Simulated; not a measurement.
**A run on Bi2Te3 that went wrong**

Intended: Bi2Te3, r2SCAN, plane waves and PAW. The input:

```yaml
crystal:
  lattice:
    - [2.2085012539, 1.2750787934, 9.94667]
    - [-2.2085012539, 1.2750787934, 9.94667]
    - [0.0, -2.5501575869, 9.94667]
  atoms:
    - { symbol: Bi, position: [0.812, 0.812, 0.812] }
    - { symbol: Bi, position: [0.402, 0.402, 0.402] }
    - { symbol: Te, position: [0.611, 0.611, 0.611] }
    - { symbol: Te, position: [0.2, 0.2, 0.2] }
    - { symbol: Te, position: [0.0, 0.0, 0.0] }
basis:
  ecutwfc: 500
kpoints:
  mp_grid: { grid: [12, 12, 12] }
hamiltonian:
  xc: r2scan
scf:
  occupations: { method: gaussian, width: 0.1 }
  smearing: 0.1
output:
  forces: true
  stress: true
  eigenvalues: true
```

Command:

```bash
dft run input.yaml --threads 1 --pin off --max-ram 2560MiB --backend cpu --events-out ev --progress --plain --runs-dir out
```

From the log:

```text
Error: YAML parse error: error: line 20 column 3: unknown field `smearing`, expected one of max_iter, algorithm, n_extra_bands, self_checks, convergence, lower_state_search, omitted_lower_state_checks, lower_solution_reach, mixing, occupations, eigensolver, initial_density, exx
  --> <input>:20:3
   |
18 | scf:
19 |   occupations: { method: gaussian, width: 0.1 }
20 |   smearing: 0.1
   |   ^ unknown field `smearing`, expected one of max_iter, algorithm, n_extra_bands, self_checks, convergence, lower_state_search, omitted_lower_state_checks, lower_solution_reach, mixing, occupations, eigensolver, initial_density, exx
21 | output:
22 |   forces: true
   |
```

Task: Which fault does the input hold?
A. An atom listed twice
B. A functional's name that the program doesn't know
C. A key that the program doesn't know
D. A cutoff meant in rydberg typed as eV
E. A relaxation cut at too few steps

Result: C. The parser takes only the keys that it knows. The cure is the key removed, its setting being given under the right name.

The change to the input:

```diff
 scf:
-  smearing: 0.1
```

The mended run converges, with no gap, a pressure of 0.98 GPa.

The mended run took 8.7 min on 1 thread of Intel(R) Xeon(R) Processor @ 2.50GHz (Skylake/Cascade Lake), with other jobs on the host, peak memory 1.6 GiB.

This form isn't the usual stable structure of the compound.